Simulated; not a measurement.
# TiSb2: convergence with k mesh

Input of the first run (k mesh 2 × 2 × 2); the others differ in this setting and in those tied to it:

input.yaml

```yaml
crystal:
  lattice:
    - [-3.33, 3.33, 2.909]
    - [3.33, -3.33, 2.909]
    - [3.33, 3.33, -2.909]
  atoms:
    - { symbol: Sb, position: [0.86063, 0.666119, 0.501301] }
    - { symbol: Sb, position: [0.343767, 0.840749, 0.188315] }
    - { symbol: Sb, position: [0.145729, 0.342117, 0.503079] }
    - { symbol: Sb, position: [0.645008, 0.145555, 0.796259] }
    - { symbol: Ti, position: [0.747377, 0.746492, -0.006002] }
    - { symbol: Ti, position: [0.241298, 0.253824, 0.00216] }
hamiltonian:
  xc: pbesol
  pseudopotentials: { kind: paw }
kpoints:
  mp_grid: { grid: [2, 2, 2] }
scf:
  occupations: { method: methfessel_paxton, width: 0.1 }
output:
  forces: true
  stress: true
  eigenvalues: true
```

Potentials or basis: built-in PAW.

Launch:

```console
$ dft run input.yaml --threads 2 --pin off --max-ram 5632MiB --backend cpu --events-out ev --progress --plain --runs-dir out
```

The cell isn't the ideal one: atoms moved at random, drawn with an rms of 0.05 Å.

Hardware: 2 threads of Arm Neoverse V2, with other jobs on the host.

**Question.** The values tried are 2 × 2 × 2, 3 × 3 × 2, 3 × 3 × 3, 4 × 4 × 3, 5 × 5 × 4, 6 × 6 × 5, 7 × 7 × 7, 8 × 8 × 8, 10 × 10 × 9, loosest first. From which on does the largest force stay within 0.005 eV/Å of the tightest run that finished?

**Answer.** From 7 × 7 × 7 on.

| k mesh | energy less the tightest run, at zero smearing (meV/atom) | pressure (GPa) | largest force (eV/Å) | gap on the mesh (eV) | SCF cycles | CPU time (s) | peak memory (GiB) |
| --- | --- | --- | --- | --- | --- | --- | --- |
| 2 × 2 × 2 | 73.26 | -0.56 | 0.585 | 0.000 | 7 | 2.8 | 0.42 |
| 3 × 3 × 2 | 32.82 | -1.91 | 0.431 | 0.000 | 6 | 5 | 0.37 |
| 3 × 3 × 3 | 5.15 | -2.21 | 0.456 | 0.000 | 7 | 7.5 | 0.39 |
| 4 × 4 × 3 | -5.23 | -2.16 | 0.586 | 0.105 | 6 | 12 | 0.43 |
| 5 × 5 × 4 | 2.21 | -2.10 | 0.572 | 0.000 | 7 | 28 | 0.51 |
| 6 × 6 × 5 | -0.08 | -2.13 | 0.540 | 0.000 | 7 | 50 | 0.66 |
| 7 × 7 × 7 | -0.54 | -2.15 | 0.563 | 0.000 | 7 | 95 | 0.94 |
| 8 × 8 × 8 | 0.18 | -2.13 | 0.560 | 0.000 | 7 | 140 | 1.2 |
| 10 × 10 × 9 | 0.00 | -2.14 | 0.559 | 0.000 | 7 | 250 | 1.9 |

Against the tightest run, the energy stays within 1 meV/atom from 6 × 6 × 5 on; the pressure stays within 0.1 GPa from 3 × 3 × 3 on; the gap on the mesh stays within 0.01 eV from 5 × 5 × 4 on. Meshes of other sizes hit other points, so gaps and Fermi surfaces needn't settle smoothly. The tightest run that finished is the yardstick and may itself not be fully converged.

Caveat, for the tightest run too: the PAW data sets come from PBE, with cores solved anew for the run's functional, which leaves a small shift of forces and pressure. Spin-orbit coupling is left out, which matters for the levels of Sb.
